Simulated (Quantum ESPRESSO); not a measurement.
## CuO (Tenorite) under changes of volume

One of the cells (10.135 Å³/atom); the others are scaled copies at fixed shape and fractional positions:

```
CELL_PARAMETERS angstrom
2.34185 -1.71130 0.00000
2.34185 1.71130 0.00000
-0.85003 0.00000 5.05787
ATOMIC_POSITIONS crystal
Cu 0.50000 0.00000 0.50000
Cu 0.00000 0.50000 0.00000
O 0.41840 0.58160 0.75000
O 0.58160 0.41840 0.25000
```

* Program: Quantum ESPRESSO 7.5
* Functional: r2SCAN
* Potentials or basis: SG15 PBE 1.2
* Cutoff: 1197 eV
* Density cutoff: 4789 eV
* k mesh: 4 × 4 × 2
* Occupations: fermi-dirac, width 0.05 eV
* Spin: no spin polarisation

| volume (Å³/atom) | energy over the lowest point (meV/atom) | pressure (GPa) | largest force (eV/Å) |
| --- | --- | --- | --- |
| 9.527 | 19.06 | 11.8 | 0.011 |
| 9.730 | 7.15 | 7.0 | 0.093 |
| 9.932 | 1.01 | 2.7 | 0.170 |
| 10.135 | 0.00 | -1.1 | 0.241 |
| 10.338 | 3.58 | -4.5 | 0.307 |
| 10.540 | ? | ? | ? |
| 10.743 | 22.54 | -10.3 | 0.425 |

Problem. What does the run at 10.540 Å³/atom give?

Solution. Energy over the lowest point 11.24 meV/atom; pressure -7.6 GPa; largest force 0.368 eV/Å.

Worked out: A Birch-Murnaghan fit of order 3 (a polynomial in V^(-2/3)) to the other rows has its minimum at 10.08 Å³/atom with B0 = V·E''(V) = 186 GPa and B' = 4.7 at fixed shape and positions, which overstates the stiffness. It gives 11.21 meV/atom at 10.540 Å³/atom, against the run's 11.24, and -dE/dV = -7.5 GPa, against -7.6.

Energies are extrapolated to zero smearing.

Caveats: all runs use coarse meshes; the potentials were made for another functional, which shifts forces and pressure; the run has no spin polarisation.

Cost: 7 timed runs behind this (r2SCAN single point; inputs of 4 atoms) took 99 s to 2.6 min of wall time each (median 2.2 min), on 2 MPI ranks of AMD EPYC 7R43 (Zen 3). Launch command: `OMP_NUM_THREADS=1 mpirun -n 2 pw.x -nk 2 -in pw.in > pw.out`. The hosts were shared with other jobs.
